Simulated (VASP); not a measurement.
LaS under changes of volume

One of the cells (44.897 Å³/atom); the others are scaled copies at fixed shape and fractional positions:

```
La S
1.0
     4.10249    0.00000    0.00000
     0.00000    4.10249    0.00000
     0.00000    0.00000   10.67046
La S
2 2
Direct
  0.50000 0.00000 0.37841
  0.00000 0.50000 0.62159
  0.00000 0.50000 0.34544
  0.50000 0.00000 0.65456
```

* Program: VASP 6.6.1
* Functional: PBE
* Potentials or basis: VASP PAW PBE potentials, release 64 (La, S)
* Cutoff: 520 eV
* k mesh: 7 × 7 × 3
* Occupations: fermi-dirac, width 0.05 eV
* Spin: no spin polarisation

```tsv
volume (Å³/atom)	energy over the lowest point (meV/atom)	largest force (eV/Å)
41.376	?	?
42.256	8.58	0.213
43.137	0.55	0.107
44.897	0.00	0.132
45.778	6.44	0.219
46.658	16.74	0.299
```

Question: What does the run at 41.376 Å³/atom give?

Answer: Energy over the lowest point 22.57 meV/atom; largest force 0.329 eV/Å.

Worked out: A Birch-Murnaghan fit of order 3 (a polynomial in V^(-2/3)) to the other rows has its minimum at 44.05 Å³/atom with B0 = V·E''(V) = 43 GPa and B' = 4.4 at fixed shape and positions, which overstates the stiffness. It gives 22.56 meV/atom at 41.376 Å³/atom, against the run's 22.57.

Energies are extrapolated to zero smearing.

Time and hardware: 6 timed runs behind this (PBE equation of state; inputs of 4 atoms) took 78 to 82 s of wall time each (median 80 s), on one MPI rank of Intel Xeon 6975P-C (Granite Rapids). Launch command: `mpirun -np 1 vasp_std > vasp.out`. The hosts were shared with other jobs.
